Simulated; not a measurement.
Crystal: PbS.

```
CELL_PARAMETERS angstrom
2.07995 -5.99130 0.00000
2.07995 5.99130 0.00000
0.00000 0.00000 4.27932
ATOMIC_POSITIONS crystal
Pb 0.13056 0.86944 0.25000
Pb 0.86944 0.13056 0.75000
S 0.35480 0.64520 0.25000
S 0.64520 0.35480 0.75000
```

Measurements of this composition are mostly on another form, of space group No. 225.

| Property | Result |
| --- | --- |
| Program | unnamed code |
| Task | relaxation of cell and atoms |
| Functional | revPBE |
| Potentials or basis | built-in PAW |
| Cutoff | 420 eV (not typed: the program's choice for these potentials) |
| k mesh | 7 × 7 × 6 |
| Occupations | fermi-dirac, width 0.05 eV |
| Spin | no spin polarisation |

At the start: volume 26.66 Å³/atom.

Where does the relaxation end?

It ends after 21 steps and the volume is 40.05 Å³/atom (+50.2 %); space group Cmcm (No. 63, to 0.05 Å).

The path:
```
step  energy change (eV)  largest force (eV/Å)  volume (Å³)
   1              0.0000                0.1245       106.65
   2             -0.0540                0.0967       117.82
   3             -0.0675                0.0232       117.93
   4             -0.0734                0.0454       119.62
   5             -0.0774                0.0454       122.24
   6             -0.0817                0.0191       126.49
   7             -0.0822                0.0067       127.79
   8             -0.0822                0.0027       128.67
   9             -0.0892                0.0039       128.67
  10             -0.0936                0.0097       131.95
  11             -0.0994                0.0457       137.73
  12             -0.1022                0.0200       140.60
  13             -0.1035                0.0727       145.59
  14             -0.1043                0.0049       146.64
  15             -0.1045                0.0010       146.49
  16             -0.1074                0.0016       146.49
  17             -0.1087                0.0185       150.39
  18             -0.1095                0.0348       155.74
  19             -0.1098                0.0120       158.48
  20             -0.1098                0.0041       160.22
  21             -0.1108                0.0041       160.22
```

Final structure:
```cif
data_structure
_symmetry_space_group_name_H-M 'P 1'
_symmetry_Int_Tables_number 1
_cell_length_a 8.9589
_cell_length_b 8.9589
_cell_length_c 4.2933
_cell_angle_alpha 90.000
_cell_angle_beta 90.000
_cell_angle_gamma 152.293
_cell_volume 160.22
loop_
_atom_site_label
_atom_site_type_symbol
_atom_site_fract_x
_atom_site_fract_y
_atom_site_fract_z
_atom_site_occupancy
Pb1 Pb 0.16936 0.83064 0.25000 1
Pb2 Pb 0.83064 0.16936 0.75000 1
S1 S 0.32461 0.67539 0.25000 1
S2 S 0.67539 0.32461 0.75000 1
```

Caveat: the volume moved by over 15 %; the plane-wave basis is chosen anew once the cell has moved, so the energies of steps on either side of that aren't comparable; the PAW data sets come from PBE, with cores solved anew for the run's functional, which leaves a small shift of forces and pressure.

Cost: the revPBE cell relaxation behind this (4 atoms in its input) took 3.4 min on 2 threads of AMD EPYC (Zen 3), with a peak memory of 0.62 GiB. Launch command: `dft run input.yaml --threads 2 --pin off --max-ram 5632MiB --backend cpu --events-out ev --progress --plain --runs-dir out`. The host was shared, so the time is rough. The program was a development build.
